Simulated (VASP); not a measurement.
# LuH2 (Fm-3m) in VASP: a series of runs

The runs below take LuH2 through single point, relaxation of cell and atoms, with revPBE.

Everything below comes from runs of VASP 6.6.1. Logs are shortened: lines on timing, memory, paths and dates and some standing lists are left out, and cuts for length are marked.

**1. The structure**

Symmetry: Fm-3m, No. 225, cubic system. Conventional cell: a = 5.055 Å, b = 5.055 Å, c = 5.055 Å, α = 90.00°, β = 90.00°, γ = 90.00°. Lu (site symmetry m-3m) has 8 H at 2.19 Å as nearest neighbours. Around H (site symmetry -43m) lie 4 Lu at 2.19 Å.

**2. Single point, revPBE**

The input, INCAR:

```
SYSTEM = LuH2
ALGO     = Normal         ! electronic algorithm
EDIFF    = 1E-7           ! SCF threshold, eV
ENCUT    = 520            ! plane-wave cutoff, eV
GGA      = RE             ! functional
ISIF     = 2              ! what is computed and relaxed
ISMEAR   = -1             ! smearing method
LASPH    = .TRUE.         ! aspherical terms in the spheres
LCHARG   = .TRUE.         ! write CHGCAR
LELF     = .TRUE.         ! ELF
LREAL    = .FALSE.        ! projectors in reciprocal space
LVHAR    = .TRUE.       
LWAVE    = .FALSE.        ! write WAVECAR
NBANDS   = 20             ! bands
NELM     = 100            ! most SCF steps
PREC     = Accurate       ! precision mode
SIGMA    = 0.15           ! smearing width, eV
```

The input, KPOINTS:

```
k-points
0
G
  6 6 6
  0 0 0
```

The input, POSCAR:

```
LuH2
1.0
    0.0000000000      2.5273507508      2.5273507508
    2.5273507508      0.0000000000      2.5273507508
    2.5273507508      2.5273507508      0.0000000000
Lu H
1 2
Direct
    0.0000000000      0.0000000000      0.0000000000
    0.2500000000      0.2500000000      0.2500000000
    0.7500000000      0.7500000000      0.7500000000
```

Potentials or basis: VASP PAW PBE potentials, release 64 (Lu, H).

Launch:

```sh
$ cat potpaw_PBE.64/Lu/POTCAR potpaw_PBE.64/H/POTCAR > POTCAR
$ mpirun -np 1 vasp_std > vasp.out
```

OUTCAR:

```text
SYSTEM = LuH2
   EDIFF = 1E-7
   ENCUT = 520
   GGA = RE
   ISIF = 2
   ISMEAR = -1
   LASPH = .TRUE.
   LREAL = .FALSE.
   NELM = 100
   PREC = Accurate

 ion  position               nearest neighbor table
   1  0.000  0.000  0.000-   3 2.19   3 2.19   3 2.19   2 2.19   3 2.19   2 2.19   2 2.19   2 2.19

   2  0.250  0.250  0.250-   1 2.19   1 2.19   1 2.19   1 2.19
   3  0.750  0.750  0.750-   1 2.19   1 2.19   1 2.19   1 2.19

  LATTYP: Found a face centered cubic cell.
 ALAT       =     5.0547015016

  Lattice vectors:

 A1 = (   0.0000000000,   2.5273507508,   2.5273507508)
 A2 = (   2.5273507508,   0.0000000000,   2.5273507508)
 A3 = (   2.5273507508,   2.5273507508,   0.0000000000)

Analysis of symmetry for initial positions (statically):
=====================================================================
 Subroutine PRICEL returns:
 Original cell was already a primitive cell.

 Routine SETGRP: Setting up the symmetry group for a
 face centered cubic supercell.

 Subroutine GETGRP returns: Found 48 space group operations
 (whereof 48 operations were pure point group operations)
 out of a pool of 48 trial point group operations.

The static configuration has the point symmetry O_h .

Analysis of symmetry for dynamics (positions and initial velocities):
=====================================================================
 Subroutine PRICEL returns:
 Original cell was already a primitive cell.

 Routine SETGRP: Setting up the symmetry group for a
 face centered cubic supercell.

 Subroutine GETGRP returns: Found 48 space group operations
 (whereof 48 operations were pure point group operations)
 out of a pool of 48 trial point group operations.

The dynamic configuration has the point symmetry O_h .

 Subroutine INISYM returns: Found 48 space group operations
 (whereof 48 operations are pure point group operations),
 and found     1 'primitive' translations

----------------------------------------------------------------------------------------

                                     Primitive cell

  volume of cell :      32.2869

  direct lattice vectors                    reciprocal lattice vectors
     0.000000000  2.527350751  2.527350751    -0.197835619  0.197835619  0.197835619
     2.527350751  0.000000000  2.527350751     0.197835619 -0.197835619  0.197835619
     2.527350751  2.527350751  0.000000000     0.197835619  0.197835619 -0.197835619

  length of vectors
     3.574213709  3.574213709  3.574213709     0.342661344  0.342661344  0.342661344

  position of ions in fractional coordinates (direct lattice)
     0.000000000  0.000000000  0.000000000
     0.250000000  0.250000000  0.250000000
     0.750000000  0.750000000  0.750000000

  ion indices of the primitive-cell ions
   primitive index   ion index
                 1           1
                 2           2
                 3           3

----------------------------------------------------------------------------------------

 KPOINTS: k-points

Automatic generation of k-mesh.
 Grid dimensions read from file:
 generate k-points for:    6    6    6

 Generating k-lattice:

  Cartesian coordinates                     Fractional coordinates (reciprocal lattice)
    -0.032972603  0.032972603  0.032972603     0.166666667  0.000000000  0.000000000
     0.032972603 -0.032972603  0.032972603     0.000000000  0.166666667  0.000000000
     0.032972603  0.032972603 -0.032972603     0.000000000  0.000000000  0.166666667

  Length of vectors
     0.057110224  0.057110224  0.057110224

  Shift w.r.t. Gamma in fractional coordinates (k-lattice)
     0.000000000  0.000000000  0.000000000

 Subroutine IBZKPT returns following result:
 ===========================================

 Found     16 irreducible k-points:

 Following reciprocal coordinates:
            Coordinates               Weight
  0.000000  0.000000  0.000000      1.000000
  0.166667  0.000000  0.000000      8.000000
  0.333333  0.000000  0.000000      8.000000
  0.500000  0.000000  0.000000      4.000000
  0.166667  0.166667  0.000000      6.000000
  0.333333  0.166667  0.000000     24.000000
[... 8 lines left out ...]
 -0.333333  0.333333  0.166667     24.000000
 -0.333333  0.500000  0.166667     12.000000
   k-points           NKPTS =     16   k-points in BZ     NKDIM =     16   number of bands    NBANDS=     20
   number of dos      NEDOS =    301   number of ions     NIONS =      3
   total plane-waves  NPLWV =  21952
   dimension x,y,z NGX =    28 NGY =   28 NGZ =   28
   dimension x,y,z NGXF=    56 NGYF=   56 NGZF=   56
   ions per type =               1   2
   NGX,Y,Z   is equivalent  to a cutoff of  13.02, 13.02, 13.02 a.u.
   NGXF,Y,Z  is equivalent  to a cutoff of  26.05, 26.05, 26.05 a.u.
 SYSTEM =  LuH2
   PREC   = accura    normal or accurate (medium, high low for compatibility)
   ISTART =      0    job   : 0-new  1-cont  2-samecut
   ICHARG =      2    charge: 1-file 2-atom 10-const
   ISPIN  =      1    spin polarized calculation?
   LNONCOLLINEAR =      F non collinear calculations
   LSORBIT =      F    spin-orbit coupling
   LASPH  =      T    aspherical Exc in radial PAW
   ENCUT  =  520.0 eV  38.22 Ry    6.18 a.u.   6.65  6.65  6.65*2*pi/ulx,y,z
   NELM   =    100;   NELMIN=  2; NELMDL= -5     # of ELM steps
   EDIFF  = 0.1E-06   stopping-criterion for ELM
   LREAL  =      F    real-space projection
   EDIFFG = 0.1E-05   stopping-criterion for IOM
   NSW    =      0    number of steps for IOM
   IBRION =     -1    ionic relax: 0-MD 1-quasi-New 2-CG
   NFREE  =      0    steps in history (QN), initial steepest desc. (CG)
   ISIF   =      2    stress and relaxation
   ISYM   =      2    0-nonsym 1-usesym 2-fastsym
   POTIM  = 0.5000    time-step for ionic-motion
   TEBEG  =    0.0;   TEEND  =   0.0 temperature during run
   PSTRESS=    0.0 pullay stress
   NELECT =      27.0000    total number of electrons
   NUPDOWN=      -1.0000    fix difference up-down
   EMIN   =  10.00;   EMAX   =-10.00  energy-range for DOS
   EFERMI =   0.00;   METHOD = LEGACY
   ISMEAR =    -1;   SIGMA  =   0.15  broadening in eV -4-tet -1-fermi 0-gaus
   EFERMI_NEDOS =   21; number of points for ismear=-14 and -15
   IALGO  =     38    algorithm
   IMIX   =      4    mixing-type and parameters
     AMIX     =   0.40;   BMIX     =  1.00
     AMIX_MAG =   1.60;   BMIX_MAG =  1.00
  volume/ion in A,a.u.               =      10.76        72.63
  Fermi-wavevector in a.u.,A,eV,Ry     =   1.542365  2.914648 32.366772  2.378891
  Thomas-Fermi vector in A             =   2.648180
   LORBIT       =      0    0 simple, 1 ext, 2 COOP (PROOUT), +10 PAW based schemes
   GGA     = RE    functional components
   LHFCALC =     F    Hartree Fock is set to
   AEXX    =    0.0000 exact exchange contribution
   IVDW    =     0    specifies the selected vdW correction
   LEPSILON=     F    determine dielectric tensor
   LRPA    =     F    only Hartree local field effects (RPA)
 non-spin polarized calculation
  energy-cutoff  :      520.00
  volume of cell :       32.29
 maximum number of plane-waves:       893
 NGX is ok and might be reduce to    28
   NGX = 13   NGY = 13   NGZ = 13

 number of electron      27.0000005 magnetization

 Free energy of the ion-electron system (eV)
  ---------------------------------------------------
  ext. energy  EPLUGINS =         0.00000000
  ---------------------------------------------------
  free energy    TOTEN  =       -12.94093817 eV

  energy without entropy =      -12.89857966  energy(sigma->0) =      -12.91975891

 E-fermi :   2.8144     XC(G=0): -10.8544

 val. band max:        2.5281821099   @ k =   0.5000   0.3333   0.1667
 cond. band min:       3.0027850885   @ k =   0.5000   0.1667   0.0000
 fundamental gap:      0.4746029785
 Fermi energy:         2.8143959454

 k-point     1 :       0.0000    0.0000    0.0000
  band No.  band energies     occupation
      1     -53.5499      2.00000
      2     -24.0593      2.00000
      3     -24.0593      2.00000
      4     -24.0593      2.00000
      5      -6.5475      2.00000
      6      -2.5647      2.00000
[... 12 lines left out ...]
     19      12.4467      0.00000
     20      14.9939      0.00000

 k-point     2 :       0.1667    0.0000    0.0000
  band No.  band energies     occupation
      1     -53.5449      2.00000
      2     -24.1665      2.00000
      3     -24.0726      2.00000
      4     -24.0726      2.00000
      5      -5.9445      2.00000
      6      -2.5671      2.00000
[... 12 lines left out ...]
     19      10.8729      0.00000
     20      15.2589      0.00000

 k-point     3 :       0.3333    0.0000    0.0000
  band No.  band energies     occupation
      1     -53.5349      2.00000
      2     -24.3727      2.00000
      3     -24.0989      2.00000
      4     -24.0989      2.00000
      5      -4.6034      2.00000
      6      -2.5661      2.00000
[... 12 lines left out ...]
     19      11.1212      0.00000
     20      11.7288      0.00000

 k-point     4 :       0.5000    0.0000    0.0000
  band No.  band energies     occupation
      1     -53.5299      2.00000
      2     -24.4721      2.00000
      3     -24.1120      2.00000
      4     -24.1120      2.00000
      5      -3.9042      2.00000
      6      -2.5547      2.00000
[... 12 lines left out ...]
     19       9.0976      0.00000
     20      13.7382      0.00000

 k-point     5 :       0.1667    0.1667    0.0000
  band No.  band energies     occupation
      1     -53.5432      2.00000
      2     -24.1672      2.00000
      3     -24.0942      2.00000
      4     -24.0942      2.00000
      5      -5.7275      2.00000
      6      -2.5686      2.00000
[... 12 lines left out ...]
     19      11.5317      0.00000
     20      15.3579      0.00000
[... 169 lines left out ...]
      6      -2.5231      2.00000
[... 12 lines left out ...]
     19       9.1933      0.00000
     20       9.8419      0.00000

 k-point    14 :       0.5000    0.3333    0.1667
  band No.  band energies     occupation
      1     -53.5282      2.00000
      2     -24.3719      2.00000
      3     -24.2230      2.00000
      4     -24.1454      2.00000
      5      -3.3804      2.00000
      6      -2.5668      2.00000
[... 12 lines left out ...]
     19      11.2964      0.00000
     20      12.4078      0.00000

 k-point    15 :      -0.3333    0.3333    0.1667
  band No.  band energies     occupation
      1     -53.5249      2.00000
      2     -24.3798      2.00000
      3     -24.2783      2.00000
      4     -24.1665      2.00000
      5      -2.8155      2.00000
      6      -2.5433      2.00000
[... 12 lines left out ...]
     19      11.2480      0.00000
     20      12.3143      0.00000

 k-point    16 :      -0.3333    0.5000    0.1667
  band No.  band energies     occupation
      1     -53.5233      2.00000
      2     -24.3984      2.00000
      3     -24.2654      2.00000
      4     -24.2004      2.00000
      5      -2.5598      2.00000
      6      -2.5267      2.00000
[... 12 lines left out ...]
     19       9.2359      0.00000
     20      12.8418      0.00000

------------------------ aborting loop because EDIFF is reached ----------------------------------------

  FORCE on cell =-STRESS in cart. coord.  units (eV):
  Direction    XX          YY          ZZ          XY          YZ          ZX
  --------------------------------------------------------------------------------------
  -------------------------------------------------------------------------------------
  Total        0.0453804      0.0453804      0.0453804      0.0000000     -0.0000000      0.0000000
  in kB        2.2519161      2.2519161      2.2519161      0.0000000     -0.0000000      0.0000000
  external PRESSURE =       2.2519161 kB  Pullay stress =       0.0000000 kB

 VOLUME and BASIS-vectors are now :
 -----------------------------------------------------------------------------
  energy-cutoff  :      520.00
  volume of cell :       32.29
      direct lattice vectors                 reciprocal lattice vectors
     0.000000000  2.527350751  2.527350751    -0.197835619  0.197835619  0.197835619
     2.527350751  0.000000000  2.527350751     0.197835619 -0.197835619  0.197835619
     2.527350751  2.527350751  0.000000000     0.197835619  0.197835619 -0.197835619

 POSITION                                       TOTAL-FORCE (eV/Angst)
 -----------------------------------------------------------------------------------
      0.00000      0.00000      0.00000        -0.000000      0.000000     -0.000000
      1.26368      1.26368      1.26368         0.000000     -0.000000     -0.000000
      3.79103      3.79103      3.79103        -0.000000      0.000000      0.000000
 -----------------------------------------------------------------------------------
    total drift:                               -0.000000     -0.000000     -0.000000

  FREE ENERGIE OF THE ION-ELECTRON SYSTEM (eV)
  ---------------------------------------------------
  free  energy   TOTEN  =       -12.9409381705 eV

  energy  without entropy=      -12.8985796576  energy(sigma->0) =      -12.91975891
```

It took 8.7 s on 1 thread of Intel Xeon 6975P-C (Granite Rapids), shared host; peak memory 0.16 GiB.

What came out:

```
Free energy            : -12.9409 eV
Pressure               : 0.2 GPa
Band gap on the k mesh : none (metal or under the smearing width)
```

Levels at points of the mesh, in eV from the Fermi level:
```csv
k point,band 9,band 10,band 11,band 12,band 13,band 14,band 15,band 16,band 17,band 18
"(0.00, 0.00, 0.00)",-5.08,-5.01,-5.01,-5.01,-0.80,1.36,1.36,1.36,4.13,4.13
"(0.50, 0.00, 0.00)",-5.06,-5.03,-5.03,-5.01,-4.10,1.42,1.42,4.69,5.62,5.62
"(0.50, 0.50, 0.00)",-5.07,-5.04,-5.04,-5.04,-4.18,-2.35,5.81,5.90,5.90,6.38
```

Caveat: the PAW data sets were made with another functional, which shifts forces and pressure a little. Spin-orbit coupling is left out, which matters for the levels of Lu.

**3. Relaxation of cell and atoms, revPBE**

This run uses another cell than the first one, of 10.62 Å³/atom, 0.987 times its volume.

The input, INCAR:

```
  ALGO = Normal
  EDIFF = 1E-6
  EDIFFG = -0.01
  ENCUT = 600
  GGA = RE
  IBRION = 2
  ISIF = 3
  ISMEAR = -1
  LASPH = T
  LCHARG = F
  LREAL = F
  LWAVE = F
  NELM = 100
  NSW = 80
  PREC = Accurate
  SIGMA = 0.15
```

The input, KPOINTS:

```
k-points
0
Gamma
  6 6 6
```

The input, POSCAR:

```
LuH2
1.0
    0.0000000000      2.5165000000      2.5165000000
    2.5165000000      0.0000000000      2.5165000000
    2.5165000000      2.5165000000      0.0000000000
Lu H
1 2
Direct
    0.0000000000      0.0000000000      0.0000000000
    0.2500000000      0.2500000000      0.2500000000
    0.7500000000      0.7500000000      0.7500000000
```

Potentials or basis: VASP PAW PBE potentials, release 64 (Lu, H).

Launch:

```sh
$ cat potpaw_PBE.64/Lu/POTCAR potpaw_PBE.64/H/POTCAR > POTCAR
$ mpirun -np 1 vasp_std > vasp.out
```

Wall time 18 s (1 thread of Intel Xeon 6975P-C (Granite Rapids), shared host); peak memory 0.17 GiB.

Results (log left out):

| Property | Result |
| --- | --- |
| Free energy | -12.9422 eV |
| Relaxed volume | 10.82 Å³/atom |
| Relaxed cell | a = 3.581 Å, b = 3.581 Å, c = 3.581 Å, α = 60.00°, β = 60.00°, γ = 60.00° |
| Space group after relaxing (to 0.05 Å) | Fm-3m (No. 225) |
| Energy gained by relaxing | 0.8 meV/atom |
| Ionic steps | 3 |
| Pressure after relaxing | -0.1 GPa |
| Band gap on the k mesh | none (metal or under the smearing width) |

Step by step:
```
step  energy change (eV)  largest force (eV/Å)  pressure (GPa)  volume (Å³)
   1              0.0000                0.0000            1.48        31.87
   2             -0.0025                0.0000            0.32        32.33
   3             -0.0025                0.0000           -0.13        32.47
```

Final structure:
```xyz
3
Lattice="0.0000 2.5321 2.5321 2.5321 0.0000 2.5321 2.5321 2.5321 0.0000" Properties=species:S:1:pos:R:3 pbc="T T T"
Lu    0.0000    0.0000    0.0000
H     1.2660    1.2660    1.2660
H     3.7981    3.7981    3.7981
```

Levels at points of the mesh, in eV from the Fermi level:
| k point | band 10 | band 11 | band 12 | band 13 | band 14 | band 15 | band 16 | band 17 |
| --- | --- | --- | --- | --- | --- | --- | --- | --- |
| (0.00, 0.00, 0.00) | -5.03 | -5.03 | -5.03 | -0.81 | 1.35 | 1.35 | 1.35 | 4.10 |
| (0.50, 0.00, 0.00) | -5.04 | -5.04 | -5.03 | -4.12 | 1.42 | 1.42 | 4.67 | 5.58 |
| (0.50, 0.50, 0.00) | -5.06 | -5.05 | -5.05 | -4.20 | -2.34 | 5.77 | 5.86 | 5.86 |

Caveat: the k mesh is coarse (spacing up to 0.36 Å⁻¹), so the values aren't converged; the PAW data sets were made with another functional, which shifts forces and pressure a little. The run has no spin-orbit coupling, so splittings on Lu are missing.
